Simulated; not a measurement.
SnO2: the effect of functional

The system is SnO2.

```
CELL_PARAMETERS angstrom
1.59524 0.92101 4.73571
-1.59524 0.92101 4.73571
0.00000 -1.84202 4.73571
ATOMIC_POSITIONS crystal
Sn 0.50000 0.50000 0.50000
O 0.76283 0.76283 0.76283
O 0.23717 0.23717 0.23717
```

Measurements of this composition are mostly on another form, of space group No. 136.

The cell isn't the ideal one: volume scaled by 0.96.

Alike in all runs:

| Item | Value |
| --- | --- |
| Program | unnamed code |
| Task | single point |
| Potentials or basis | all-electron LAPW, scalar-relativistic |
| Basis error allowed | 0.002 eV/atom |
| k mesh | 10 × 10 × 10 |
| Occupations | fermi-dirac, width 0.05 eV |
| Spin | no spin polarisation |

| functional | cutoff | gap on the mesh (eV) | pressure (GPa) | largest force (eV/Å) |
| --- | --- | --- | --- | --- |
| LDA | 363 eV (chosen from the basis error) | 2.04 | -3.5 | 0.25 |
| PBEsol | 364 eV (chosen from the basis error) | 2.13 | 0.8 | 0.04 |
| r2SCAN | 364 eV (chosen from the basis error) | ? | ? | ? |

Problem. What does the run with functional r2SCAN give?

Solution. gap on the mesh 2.74 eV; pressure -1.1 GPa; largest force 0.18 eV/Å.

Caveats: spin-orbit coupling is left out, which moves the levels of the heavy elements.

A k mesh can miss the band edges.

Runs at the PBE level aren't shown here.

Wall time of the runs with 3 atoms in the input: LDA single point, 25 s; PBEsol single point, 28 s; r2SCAN single point, 31 s. They ran on 2 threads of Arm Neoverse V1. The times give a sense of scale, and aren't a controlled comparison. The hosts were shared with other jobs. The program was a development build.
